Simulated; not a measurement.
# YbP: LDA, GGA and meta-GGA on one cell

How much do pressure and electronic structure of YbP hang on the functional? The cell is held and solved under LDA, PBEsol, r²SCAN. Some runs scale the volume too.

Method: DFT, scalar-relativistic, functionals as named in each step.

**1. Starting point**

The structure is cubic, space group Fm-3m (No. 225). Conventional cell: a = 5.551 Å, b = 5.551 Å, c = 5.551 Å, α = 90.00°, β = 90.00°, γ = 90.00°. Yb (site symmetry m-3m) is surrounded by 6 P at 2.78 Å. P (site symmetry m-3m) is surrounded by 6 Yb at 2.78 Å.

Structure file:

```
Yb P
1.0
     0.00000    2.77575    2.77575
     2.77575    0.00000    2.77575
     2.77575    2.77575    0.00000
Yb P
1 1
Cartesian
  2.7757 2.7757 2.7757
  0.0000 0.0000 0.0000
```

Atoms are numbered in the order of the input: Yb1, P2.

**2. LDA, LAPW**

input.yaml

```yaml
crystal:
  lattice:
    - [0.0, 2.77575, 2.77575]
    - [2.77575, 0.0, 2.77575]
    - [2.77575, 2.77575, 0.0]
  atoms:
    - { symbol: Yb, position: [0.5, 0.5, 0.5] }
    - { symbol: P, position: [0.0, 0.0, 0.0] }
kpoints:
  mp_grid: { grid: [11, 11, 11] }
  band_path:
    path:
      - [0.0, 0.0, 0.0]
      - [0.5, 0.0, 0.5]
      - [0.625, 0.25, 0.625]
      - [0.375, 0.375, 0.75]
      - [0.0, 0.0, 0.0]
      - [0.5, 0.5, 0.5]
      - [0.5, 0.25, 0.75]
      - [0.5, 0.0, 0.5]
    npoints: 5
scf:
  occupations: { method: fermi_dirac, width: 0.08 }
hamiltonian:
  xc: lda
  pseudopotentials: { kind: all_electron, lapw: { basis_error: 0.00025 } }
output:
  forces: true
  stress: true
  eigenvalues: true
```

The program printed, shortened:

```text
LAPW: plane waves up to 8.574 Å⁻¹, error target 2.5e-4 eV per atom; small_component_spin mean_spin; P in spheres of 1.131 Å, 13 of its electrons in bands, Dirac shells []; Yb in spheres of 1.645 Å, 34 of its electrons in bands, Dirac shells []
[...]
Pseudopotentials: kind: all_electron
Pseudopotential: Yb, LAPW, valence charge 34, Koelling and Harmon's equation, gaussian nucleus
Pseudopotential: P, LAPW, valence charge 13, Koelling and Harmon's equation, gaussian nucleus
Functional definition: SPW92
[...]
Crystal: 2 atoms, lattice volume = 42.773 Å³
Basis set: ecut = 280.08026522737333 eV, 459 PW (Γ), exchange–correlation at level 2
Bands: 29, of which v1, the nominal top of the filled ones, is band 24 counted from 1 (23 counted from 0)
Symmetry: 48 space group operations
Space group: Fm-3m (ITA 225), of the structure as read, at distance tolerance 3.5e-5 Å
k-points: 56 of 1331
[...]
SCF iter   1: F=—  HF=-391597.123830 eV  |F-HF|=—  |Δ(HF+E_count)|=         —  Δρ=9.74e-2  dr2=7.53e0  ethr=1.60e-2  ⟨swp⟩=2.0  Hψ=18293  notcnv=0
[...]
the basis was enlarged: its passes take 2.2 MiB over the memory plan, 1 of 1 planned eigensolver slots
[...]
SCF iter  14: F=-391590.915522 eV  HF=-391590.915522 eV  |F-HF|=2.36e-8  |Δ(HF+E_count)|=   1.50e-6  Δρ=7.87e-6  dr2=5.71e-8  ethr=4.90e-9  ⟨swp⟩=2.0  Hψ=5159  notcnv=0
[...]
NSCF: frozen V_eff on 36 k-points
SCF converged after 14 iterations
Free energy (F): -391590.915522 eV
[...]
E sigma→0 (E₀):  -391590.872621 eV
Entropy (-TS):   -0.085803 eV (-42.902 meV/atom)
Fermi energy:    12.577170 eV
[...]
--- Forces (eV/Å), atoms counted from 1 ---
  atom   1  Yb    -0.00000000     0.00000000    -0.00000000
  atom   2  P     -0.00000000     0.00000000     0.00000000
[...]
--- Stress (GPa, compression-positive) ---
       -3.780044      -0.000000      -0.000000
       -0.000000      -3.780044      -0.000000
       -0.000000      -0.000000      -3.780044
  P = ⅓ Tr σ = -3.7800 GPa (-37.800 kbar)
--- Band table (eV; the first three rows and the last of 56) ---
[...]
```

Run time: 35 s. Hardware: 1 thread, shared host.

In short: pressure -3.78 GPa; no gap.

**3. LDA, PAW**

Edit input.yaml of step 2 so:

```diff
@@ -25,3 +25,3 @@
   xc: lda
-  pseudopotentials: { kind: all_electron, lapw: { basis_error: 0.00025 } }
+  pseudopotentials: { kind: paw }
 output:
@@ -30 +30,2 @@
   eigenvalues: true
+  efg: { contact_densities: true }
```

The program printed, shortened:

```text
Yb: output.efg is read without spin–orbit coupling, which moves field gradients at and beside such atoms by some per cent and up to a factor of two; PAW files take it under magnetization.noncollinear and magnetization.spin_orbit
[...]
Pseudopotentials: kind: paw
Pseudopotential: Yb, paw, valence charge 24, recommended cutoff 420 eV (normal)
Pseudopotential: P, paw, valence charge 5, recommended cutoff 420 eV (normal)
[... 1 set-up line as earlier in the session ...]
[...]
Crystal: 2 atoms, lattice volume = 42.773 Å³
Basis set: ecut = 420 eV, 869 PW (Γ)
Bands: 19, of which v1, the nominal top of the filled ones, is band 15 counted from 1 (14 counted from 0)
[... 2 set-up lines as earlier in the session ...]
k-points: 56 of 1331
[...]
  atom   1  Yb     0.00000000    -0.00000000     0.00000000
  atom   2  P     -0.00000000     0.00000000     0.00000000
[...]
--- Stress (GPa, compression-positive) ---
       -3.783828       0.000000      -0.000000
       -0.000000      -3.783828      -0.000000
        0.000000      -0.000000      -3.783828
  P = ⅓ Tr σ = -3.7838 GPa (-37.838 kbar)
--- PAW observables at the nuclei: V_zz in 10²¹ V/m², potentials from the cell's mean, atoms counted from 1 ---
  atom   1  Yb V_zz =    -0.000000   η = 0.0000   by run symmetry: forbidden
            electrostatic potential = -13559.966513 V   contact ρ = 6404786.542079 e/Å³
  atom   2  P  V_zz =    +0.000000   η = 0.0000   by run symmetry: forbidden
            electrostatic potential = -1500.137761 V   contact ρ = 15880.828472 e/Å³
--- Band table (eV; the first three rows and the last of 56) ---
  k-point 0: bands = ["-39.8100", "-11.9283", "-11.9283", "-11.9283", "0.8344", "10.2892", "10.2892", "10.2892", "10.6651", "10.7229", "10.7229", "10.7229", "12.6157", "12.6157", "12.6157", "13.8457", "13.8457", "13.8457", "14.7971"]
[...]
```

Wall time 5 s (1 thread, shared host).

Read from it: pressure -3.78 GPa; no gap.

**4. PBEsol, LAPW**

Edit input.yaml of step 3 so:

```diff
@@ -24,4 +24,4 @@
 hamiltonian:
-  xc: lda
-  pseudopotentials: { kind: paw }
+  xc: pbesol
+  pseudopotentials: { kind: all_electron, lapw: { basis_error: 0.00025 } }
 output:
@@ -30,2 +30 @@
   eigenvalues: true
-  efg: { contact_densities: true }
```

The program printed, shortened:

```text
LAPW: plane waves up to 8.577 Å⁻¹, error target 2.5e-4 eV per atom; small_component_spin mean_spin; P in spheres of 1.129 Å, 13 of its electrons in bands, Dirac shells []; Yb in spheres of 1.647 Å, 34 of its electrons in bands, Dirac shells []
[...]
[... 3 set-up lines as earlier in the session ...]
Functional definition: PBEsol
[...]
Crystal: 2 atoms, lattice volume = 42.773 Å³
Basis set: ecut = 280.2864947397673 eV, 459 PW (Γ), exchange–correlation at level 2
Bands: 29, of which v1, the nominal top of the filled ones, is band 24 counted from 1 (23 counted from 0)
[... 2 set-up lines as earlier in the session ...]
k-points: 56 of 1331
[...]
the basis was enlarged: its passes take 4.6 MiB over the memory plan, 1 of 1 planned eigensolver slots
[...]
SCF iter  16: F=-391720.537770 eV  HF=-391720.537770 eV  |F-HF|=7.22e-9  |Δ(HF+E_count)|=   1.89e-8  Δρ=1.59e-6  dr2=1.46e-9  ethr=5.44e-11  ⟨swp⟩=2.0  Hψ=5150  notcnv=0
[...]
NSCF: frozen V_eff on 36 k-points
SCF converged after 16 iterations
Free energy (F): -391720.537770 eV
[...]
E sigma→0 (E₀):  -391720.493637 eV
Entropy (-TS):   -0.088265 eV (-44.132 meV/atom)
Fermi energy:    12.745104 eV
[...]
--- Forces (eV/Å), atoms counted from 1 ---
  atom   1  Yb    -0.00000000    -0.00000000    -0.00000000
  atom   2  P     -0.00000000    -0.00000000    -0.00000000
[...]
--- Stress (GPa, compression-positive) ---
       -1.233994       0.000000       0.000000
        0.000000      -1.233994       0.000000
        0.000000       0.000000      -1.233994
  P = ⅓ Tr σ = -1.2340 GPa (-12.340 kbar)
--- Band table (eV; the first three rows and the last of 56) ---
[...]
```

It took 37 s on 1 thread, shared host.

Result: pressure -1.23 GPa; no gap.

**5. PBEsol, PAW**

Edit input.yaml of step 4 so:

```diff
@@ -25,3 +25,3 @@
   xc: pbesol
-  pseudopotentials: { kind: all_electron, lapw: { basis_error: 0.00025 } }
+  pseudopotentials: { kind: paw }
 output:
@@ -30 +30,2 @@
   eigenvalues: true
+  efg: { contact_densities: true }
```

The program printed, shortened:

```text
Yb: output.efg is read without spin–orbit coupling, which moves field gradients at and beside such atoms by some per cent and up to a factor of two; PAW files take it under magnetization.noncollinear and magnetization.spin_orbit
[...]
[... 4 set-up lines as earlier in the session ...]
[...]
Crystal: 2 atoms, lattice volume = 42.773 Å³
Basis set: ecut = 420 eV, 869 PW (Γ), exchange–correlation on 54×54×54 points (8 copies of the dense FFT grid, shifted against one another)
Bands: 19, of which v1, the nominal top of the filled ones, is band 15 counted from 1 (14 counted from 0)
[... 2 set-up lines as earlier in the session ...]
k-points: 56 of 1331
[...]
  atom   1  Yb     0.00000000    -0.00000000     0.00000000
  atom   2  P     -0.00000000     0.00000000     0.00000000
[...]
--- Stress (GPa, compression-positive) ---
       -1.233708       0.000000      -0.000000
        0.000000      -1.233708      -0.000000
       -0.000000      -0.000000      -1.233708
  P = ⅓ Tr σ = -1.2337 GPa (-12.337 kbar)
--- PAW observables at the nuclei: V_zz in 10²¹ V/m², potentials from the cell's mean, atoms counted from 1 ---
  atom   1  Yb V_zz =    -0.000000   η = 0.0000   by run symmetry: forbidden
            electrostatic potential = -13559.646433 V   contact ρ = 6420837.750010 e/Å³
  atom   2  P  V_zz =    +0.000000   η = 0.0000   by run symmetry: forbidden
            electrostatic potential = -1499.796273 V   contact ρ = 15962.860270 e/Å³
--- Band table (eV; the first three rows and the last of 56) ---
  k-point 0: bands = ["-39.6491", "-11.7590", "-11.7590", "-11.7590", "0.9695", "10.4612", "10.4612", "10.4612", "10.8410", "10.8976", "10.8976", "10.8976", "12.7720", "12.7720", "12.7720", "14.0497", "14.0497", "14.0497", "14.9979"]
[...]
```

It took 5.9 s on 1 thread, shared host.

Result: pressure -1.23 GPa; no gap.

**6. r²SCAN, LAPW**

Edit input.yaml of step 5 so:

```diff
@@ -24,4 +24,4 @@
 hamiltonian:
-  xc: pbesol
-  pseudopotentials: { kind: paw }
+  xc: r2scan
+  pseudopotentials: { kind: all_electron, lapw: { basis_error: 0.00025 } }
 output:
@@ -30,2 +30 @@
   eigenvalues: true
-  efg: { contact_densities: true }
```

The program printed, shortened:

```text
LAPW: plane waves up to 8.578 Å⁻¹, error target 2.5e-4 eV per atom; small_component_spin mean_spin; P in spheres of 1.129 Å, 13 of its electrons in bands, Dirac shells []; Yb in spheres of 1.647 Å, 34 of its electrons in bands, Dirac shells []
[...]
[... 3 set-up lines as earlier in the session ...]
Functional definition: r2SCAN
[...]
Crystal: 2 atoms, lattice volume = 42.773 Å³
Basis set: ecut = 280.32188483898335 eV, 459 PW (Γ), exchange–correlation at level 3
Bands: 29, of which v1, the nominal top of the filled ones, is band 24 counted from 1 (23 counted from 0)
[... 2 set-up lines as earlier in the session ...]
k-points: 56 of 1331
[...]
the basis was enlarged: its passes take 16.1 MiB over the memory plan, 1 of 1 planned eigensolver slots
[...]
SCF iter  14: F=-391899.023366 eV  HF=-391899.023366 eV  |F-HF|=5.30e-8  |Δ(HF+E_count)|=   7.01e-8  Δρ=7.24e-6  dr2=4.23e-8  dr2_τ=4.69e-8  ethr=5.93e-10  ⟨swp⟩=3.0  Hψ=4880  notcnv=0
[...]
NSCF: frozen V_eff on 36 k-points
SCF converged after 14 iterations
Free energy (F): -391899.023366 eV
[...]
E sigma→0 (E₀):  -391898.980117 eV
Entropy (-TS):   -0.086499 eV (-43.249 meV/atom)
Fermi energy:    12.755377 eV
[...]
--- Forces (eV/Å), atoms counted from 1 ---
  atom   1  Yb    -0.00000000     0.00000000     0.00000000
  atom   2  P     -0.00000000    -0.00000000     0.00000000
[...]
--- Stress (GPa, compression-positive) ---
        2.143182       0.000000      -0.000000
        0.000000       2.143182       0.000000
       -0.000000       0.000000       2.143182
  P = ⅓ Tr σ = 2.1432 GPa (21.432 kbar)
--- Band table (eV; the first three rows and the last of 56) ---
[...]
```

Run time: 36 s. Hardware: 1 thread, shared host.

In short: pressure 2.14 GPa; no gap.

**7. r²SCAN, PAW**

Edit input.yaml of step 6 so:

```diff
@@ -25,3 +25,3 @@
   xc: r2scan
-  pseudopotentials: { kind: all_electron, lapw: { basis_error: 0.00025 } }
+  pseudopotentials: { kind: paw }
 output:
@@ -30 +30,2 @@
   eigenvalues: true
+  efg: { contact_densities: true }
```

The program printed, shortened:

```text
Yb: output.efg is read without spin–orbit coupling, which moves field gradients at and beside such atoms by some per cent and up to a factor of two; PAW files take it under magnetization.noncollinear and magnetization.spin_orbit
[...]
[... 1 set-up line as earlier in the session ...]
Pseudopotential: Yb, paw, valence charge 24, recommended cutoff 500 eV (meta_gga)
Pseudopotential: P, paw, valence charge 5, recommended cutoff 500 eV (meta_gga)
[... 1 set-up line as earlier in the session ...]
[...]
Crystal: 2 atoms, lattice volume = 42.773 Å³
Basis set: ecut = 500 eV, 1067 PW (Γ), exchange–correlation on 120×120×120 points (64 copies of the dense FFT grid, shifted against one another)
Bands: 19, of which v1, the nominal top of the filled ones, is band 15 counted from 1 (14 counted from 0)
[... 2 set-up lines as earlier in the session ...]
[...]
  atom   1  Yb     0.00000000    -0.00000000    -0.00000000
  atom   2  P     -0.00000000     0.00000000     0.00000000
[...]
--- Stress (GPa, compression-positive) ---
        2.166172       0.000000       0.000000
        0.000000       2.166172       0.000000
        0.000000       0.000000       2.166172
  P = ⅓ Tr σ = 2.1662 GPa (21.662 kbar)
--- PAW observables at the nuclei: V_zz in 10²¹ V/m², potentials from the cell's mean, atoms counted from 1 ---
  atom   1  Yb V_zz =    -0.000000   η = 0.0000   by run symmetry: forbidden
            electrostatic potential = -13560.556661 V   contact ρ = 6425931.162793 e/Å³
  atom   2  P  V_zz =    +0.000000   η = 0.0000   by run symmetry: forbidden
            electrostatic potential = -1499.850204 V   contact ρ = 15994.415281 e/Å³
--- Band table (eV; the first three rows and the last of 56) ---
  k-point 0: bands = ["-41.2583", "-12.7334", "-12.7334", "-12.7334", "0.5094", "10.4512", "10.4512", "10.4512", "10.8675", "10.8865", "10.8865", "10.8865", "12.7725", "12.7725", "12.7725", "14.4163", "14.4163", "14.4163", "15.3065"]
[...]
```

Run time: 10 s. Hardware: 1 thread, shared host.

Result: pressure 2.17 GPa; no gap.

**8. r²SCAN, LAPW, volume × 1.04**

input.yaml

```yaml
crystal:
  lattice:
    - [0.0, 2.8122772152, 2.8122772152]
    - [2.8122772152, 0.0, 2.8122772152]
    - [2.8122772152, 2.8122772152, 0.0]
  atoms:
    - { symbol: Yb, position: [0.5, 0.5, 0.5] }
    - { symbol: P, position: [0.0, 0.0, 0.0] }
kpoints:
  mp_grid: { grid: [11, 11, 11] }
scf:
  occupations: { method: fermi_dirac, width: 0.08 }
hamiltonian:
  xc: r2scan
  pseudopotentials: { kind: all_electron, lapw: { basis_error: 0.00025 } }
output:
  forces: true
  stress: true
  eigenvalues: true
```

The program printed, shortened:

```text
LAPW: plane waves up to 8.447 Å⁻¹, error target 2.5e-4 eV per atom; small_component_spin mean_spin; P in spheres of 1.141 Å, 13 of its electrons in bands, Dirac shells []; Yb in spheres of 1.672 Å, 34 of its electrons in bands, Dirac shells []
[...]
[... 4 set-up lines as earlier in the session ...]
[...]
Crystal: 2 atoms, lattice volume = 44.484 Å³
Basis set: ecut = 271.8220141817529 eV, 459 PW (Γ), exchange–correlation at level 3
Bands: 29, of which v1, the nominal top of the filled ones, is band 24 counted from 1 (23 counted from 0)
[... 2 set-up lines as earlier in the session ...]
k-points: 56 of 1331
[...]
the basis was enlarged: its passes take 16.4 MiB over the memory plan, 1 of 1 planned eigensolver slots
[...]
SCF iter  16: F=-391899.030203 eV  HF=-391899.030203 eV  |F-HF|=8.15e-10  |Δ(HF+E_count)|=   6.98e-9  Δρ=1.31e-6  dr2=1.05e-9  dr2_τ=3.81e-9  ethr=6.45e-11  ⟨swp⟩=2.0  Hψ=4753  notcnv=0
[...]
SCF converged after 16 iterations
Free energy (F): -391899.030203 eV
[...]
E sigma→0 (E₀):  -391898.985266 eV
Entropy (-TS):   -0.089874 eV (-44.937 meV/atom)
Fermi energy:    12.117626 eV
[...]
--- Forces (eV/Å), atoms counted from 1 ---
  atom   1  Yb    -0.00000000     0.00000000     0.00000000
  atom   2  P     -0.00000000    -0.00000000     0.00000000
[...]
--- Stress (GPa, compression-positive) ---
       -0.771400       0.000000       0.000000
        0.000000      -0.771400      -0.000000
        0.000000      -0.000000      -0.771400
  P = ⅓ Tr σ = -0.7714 GPa (-7.714 kbar)
--- Band table (eV; the first three rows and the last of 56) ---
[...]
```

Wall time 39 s (1 thread, shared host).

Result: pressure -0.77 GPa; no gap.

**9. r²SCAN, PAW, volume × 1.04**

Edit input.yaml of step 8 so:

```diff
@@ -14,3 +14,3 @@
   xc: r2scan
-  pseudopotentials: { kind: all_electron, lapw: { basis_error: 0.00025 } }
+  pseudopotentials: { kind: paw }
 output:
@@ -19 +19,2 @@
   eigenvalues: true
+  efg: { contact_densities: true }
```

The program printed, shortened:

```text
Yb: output.efg is read without spin–orbit coupling, which moves field gradients at and beside such atoms by some per cent and up to a factor of two; PAW files take it under magnetization.noncollinear and magnetization.spin_orbit
[...]
[... 4 set-up lines as earlier in the session ...]
[...]
Crystal: 2 atoms, lattice volume = 44.484 Å³
Basis set: ecut = 500 eV, 1139 PW (Γ), exchange–correlation on 120×120×120 points (64 copies of the dense FFT grid, shifted against one another)
Bands: 19, of which v1, the nominal top of the filled ones, is band 15 counted from 1 (14 counted from 0)
[... 2 set-up lines as earlier in the session ...]
[...]
  atom   1  Yb     0.00000000    -0.00000000     0.00000000
  atom   2  P     -0.00000000    -0.00000000     0.00000000
[...]
--- Stress (GPa, compression-positive) ---
       -0.754152       0.000000      -0.000000
        0.000000      -0.754152       0.000000
       -0.000000       0.000000      -0.754152
  P = ⅓ Tr σ = -0.7542 GPa (-7.542 kbar)
--- PAW observables at the nuclei: V_zz in 10²¹ V/m², potentials from the cell's mean, atoms counted from 1 ---
  atom   1  Yb V_zz =    -0.000000   η = 0.0000   by run symmetry: forbidden
            electrostatic potential = -13559.935300 V   contact ρ = 6425921.545072 e/Å³
  atom   2  P  V_zz =    +0.000000   η = 0.0000   by run symmetry: forbidden
            electrostatic potential = -1499.152699 V   contact ρ = 15994.504690 e/Å³
--- Band table (eV; the first three rows and the last of 56) ---
  k-point 0: bands = ["-41.8805", "-13.3612", "-13.3612", "-13.3612", "0.1039", "9.9049", "9.9049", "9.9049", "10.2972", "10.3076", "10.3076", "10.3076", "12.1130", "12.1130", "12.1130", "13.9006", "13.9006", "13.9006", "14.7553"]
[...]
```

Wall time 8.3 s (1 thread, shared host).

In short: pressure -0.75 GPa; no gap.

**10. Functionals side by side**

```
                        run  pressure (GPa)  SCF cycles, all passes
                  LDA, LAPW           -3.78                      14
                   LDA, PAW           -3.78                       7
               PBEsol, LAPW           -1.23                      16
                PBEsol, PAW           -1.23                       8
               r²SCAN, LAPW            2.14                      14
                r²SCAN, PAW            2.17                      10
r²SCAN, LAPW, volume × 1.04           -0.77                      16
 r²SCAN, PAW, volume × 1.04           -0.75                      11
```

**11. Summary of results**

```
                             quantity      value
                 pressure, LDA (LAPW)  -3.78 GPa
              pressure, PBEsol (LAPW)  -1.23 GPa
              pressure, r²SCAN (LAPW)   2.14 GPa
pressure, r²SCAN, LAPW, volume × 1.04  -0.77 GPa
```

**Reading.** At the same cell the pressure rises in the order LDA (-3.8 GPa) < PBEsol (-1.2 GPa) < r²SCAN (2.1 GPa) (LAPW): the lower it is, the smaller the cell that the functional wants. A straight line through the two r²SCAN volumes puts zero pressure near 22.02 Å³/atom. Over the pairs set side by side here (LDA, PBEsol, r²SCAN, r²SCAN), PAW stays within 0.02 GPa of LAPW. No U acts on the open f shell, so these are results of the method and may differ from the real material's. Spin-orbit coupling is left out, though the cell holds Yb; in elements this heavy it can shift bands and gaps by tenths of an eV.
